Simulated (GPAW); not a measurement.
MgO2:

```
Mg O
1.0
     4.82861    0.00000    0.00000
     0.00000    4.82861    0.00000
     0.00000    0.00000    4.82861
Mg O
4 8
Cartesian
  0.0000 0.0000 0.0000
  2.4143 0.0000 2.4143
  2.4143 2.4143 0.0000
  0.0000 2.4143 2.4143
  2.8461 4.3968 0.4318
  4.3968 0.4318 2.8461
  0.4318 2.8461 4.3968
  1.9825 1.9825 1.9825
  2.8461 2.8461 2.8461
  4.3968 1.9825 0.4318
  0.4318 4.3968 1.9825
  1.9825 0.4318 4.3968
```

The cell is a database's computed one.

Base run:

| Quantity | Value |
| --- | --- |
| Program | GPAW 26.7.0 |
| Functional | GLLB-SC |
| Potentials or basis | the program's PAW data sets (release 1.2.1) made for this functional |
| Cutoff | 800 eV |
| Basis | pw |
| k mesh | 4 × 4 × 4 |
| Occupations | fermi-dirac, width 0.05 eV |
| Spin | no spin polarisation |

Its results: band gap on the k mesh with the derivative discontinuity 6.66 eV.

Q: The run is repeated on the same cell with these changes: functional from GLLB-SC to mBEEF; potentials or basis from the program's PAW data sets (release 1.2.1) made for this functional to GPAW PAW data sets (gpaw-data 1.2.1). What comes out?

A: Band gap on the k mesh 4.93 eV, indirect (least direct gap 5.12 eV).

Caveats: the GLLB-SC gap is the Kohn-Sham gap of the path plus the derivative discontinuity (some runs); a model potential gives levels but no total energy (some runs).

Wall times with 12 atoms in the input: GLLB-SC band structure, 3.7 min; mBEEF band structure, 8 min. They ran on one thread of Intel Xeon 6975P-C (Granite Rapids). Each time covers all that its run computed. The hosts were shared with other jobs, which can slow a run.
